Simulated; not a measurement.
YCo5:

```xyz
6
Lattice="4.9420 0.0000 0.0000 -2.4710 4.2799 0.0000 0.0000 0.0000 3.9760" Properties=species:S:1:pos:R:3 pbc="T T T"
Y     0.0000    0.0000    0.0000
Co   -1.2355    2.1399    1.9880
Co    1.2355    2.1399    1.9880
Co    2.4710    0.0000    1.9880
Co    2.4710    1.4266    0.0000
Co    0.0000    2.8533    0.0000
```

Base run:

```yaml
Program: an electronic-structure code
Functional: PBE
Potentials_or_basis: built-in PAW
Cutoff: "420 eV (not typed: the program's choice for these potentials)"
k_mesh: 5 × 5 × 6
Occupations: fermi-dirac, width 0.05 eV
Spin: collinear spin, ferromagnetic start
Starting_moments: "[0.0, 1.5, 1.5, 1.5, 1.5, 1.5] μB"
Fixed_moment: 7.5 μB
```

Its results: pressure -1.7 GPa; site moments Y -0.18; Co +1.66, +1.62 μB.

Question: The run is repeated on the same cell with these changes: fixed moment from 7.5 μB to 10 μB; moments at the start from [0.0, 1.5, 1.5, 1.5, 1.5, 1.5] to [0.0, 2.0, 2.0, 2.0, 2.0, 2.0]. What comes out?

Answer: Pressure 3.4 GPa; site moments Y +0.02; Co +2.00, +1.96 μB.

Caveats: the total moment is fixed, so each spin has its own Fermi level; the thresholds are loose for stress.

Of two timed runs behind this (PBE single point; inputs of 6 atoms), the shorter took 11 s of wall time and the longer 12 s, on 2 threads of Arm Neoverse V1. Launch command: `dft run input.yaml --threads 2 --pin off --max-ram 5632MiB --backend cpu --events-out ev --progress --plain --runs-dir out`. The hosts were shared, and the program was a development build.
